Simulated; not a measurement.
Crystal: MoPd2.

```
Pd Mo
1.0
    -1.37354    1.97203    4.11381
     1.37354   -1.97203    4.11381
     1.37354    1.97203   -4.11381
Pd Mo
2 1
Cartesian
  0.0000 0.0000 5.4730
  0.0000 0.0000 2.7546
  0.0000 0.0000 0.0000
```

The cell comes from a database or a generator and needn't be the stable form of this composition.

Base run:

* Program: an electronic-structure code
* Functional: r2SCAN
* Potentials or basis: all-electron LAPW, scalar-relativistic
* Cutoff: 255 eV
* Density cutoff: 1018 eV
* Basis error allowed: 0.002 eV/atom
* k mesh: 12 × 12 × 12
* Occupations: fermi-dirac, width 0.05 eV
* Spin: no spin polarisation

Its results: pressure -0.8 GPa; largest force 0.019 eV/Å.

**Question.** The run is repeated on the same cell with these changes: functional from r2SCAN to PBEsol. What comes out?

**Answer.** Pressure -5.3 GPa; largest force 0.020 eV/Å.

Not every run made on this cell is shown here.

Wall time of the runs with 3 atoms in the input: PBEsol band structure, 3.3 min; r2SCAN band structure, 3.5 min. They ran on 2 threads of Intel Xeon at 2.5 GHz (Skylake/Cascade Lake). Each time covers all that its run computed. The hosts were shared with other jobs. The program was a development build.
